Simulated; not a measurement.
**In2O3, one structure, two calculations**

Cell: a structure deposited in the COD, its atoms then relaxed with PBE in this cell.

```
In O
1.0
     2.74350    1.58396    4.83667
    -2.74350    1.58396    4.83667
     0.00000   -3.16792    4.83667
In O
4 6
Direct
  0.35792 0.35792 0.35792
  0.14208 0.14208 0.14208
  0.64208 0.64208 0.64208
  0.85792 0.85792 0.85792
  0.54592 0.95408 0.25000
  0.25000 0.54592 0.95408
  0.95408 0.25000 0.54592
  0.45408 0.04592 0.75000
  0.75000 0.45408 0.04592
  0.04592 0.75000 0.45408
```

Sites (sets of like atoms) are named by element and the number of their first atom in this list.

First run. Method: Kohn–Sham DFT, PBE, plane waves and PAW, scalar-relativistic, 420 eV cutoff, Γ-centred 7×7×7 k-points, Fermi–Dirac smearing 0.02 eV.

```tsv
site	atom	V_zz (10²¹ V/m²)	η
In	1	4.81	0.00
O	5	-4.41	0.56
```

Second run. The same atoms and settings, except that the functional is r2SCAN and the cutoff is 500 eV.

(1) Given the first result, estimate the second.

Answers

(1) 

```tsv
site	atom	V_zz	η	change of V_zz
In	1	4.91	0.00	+0.10
O	5	-4.17	0.57	+0.24
```

The largest change of V_zz is on O, from -4.41 to -4.17. In per cent, |V_zz| changes by +2 on In, -5 on O (all sites that start above 0.5).

Without spin–orbit coupling (the program notes it for In) the gradients can shift by some per cent, and by up to a factor of two, as the program warns.
For the first run: At this cell the PBE pressure is 8 GPa, so with PBE the cell would grow if it were relaxed.

Timing: of two timed runs behind this (inputs of 10 atoms), the shorter took 11 s of wall time and the longer 12 s, on 4 threads of Arm Neoverse V2. Launch command: `dft run input.yaml --threads 4 --pin off --max-ram 8192MiB --backend cpu --events-out ev --progress --plain --runs-dir out`. The hosts were shared, and the program was a development build.
